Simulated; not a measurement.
Crystal: NbB2.

```
Nb B
1.0
     3.08600    0.00000    0.00000
    -1.54300    2.67255    0.00000
     0.00000    0.00000    3.30600
Nb B
1 2
Cartesian
  0.0000 0.0000 0.0000
  1.5430 0.8909 1.6530
  0.0000 1.7817 1.6530
```

Base run:

```yaml
Program: an electronic-structure code
Functional: LDA
Potentials_or_basis: built-in PAW
Cutoff: "420 eV (not typed: the program's choice for these potentials)"
k_mesh: 10 × 10 × 8
Occupations: fermi-dirac, width 0.05 eV
Spin: no spin polarisation
```

Its results: band gap on the k mesh none (metal or under the smearing width); pressure -5.0 GPa.

Task: The run is repeated on the same cell with these changes: functional from LDA to PBE; occupations from fermi-dirac, width 0.05 eV to gaussian, width 0.05 eV. What comes out?

Result: Band gap on the k mesh none (metal or under the smearing width); pressure 6.3 GPa.

Caveats: the PAW data sets come from PBE, with cores solved anew for the run's functional, which leaves a small shift of forces and pressure (some runs).

Wall times with 3 atoms in the input: PBE single point, 0.99 s on 2 threads of Intel Xeon Platinum 8259CL (Skylake/Cascade Lake); LDA band structure, 1.2 s on 2 threads of Intel Xeon Platinum 8375C (Ice Lake). Each time covers all that its run computed. The hosts were shared, and the program was a development build.
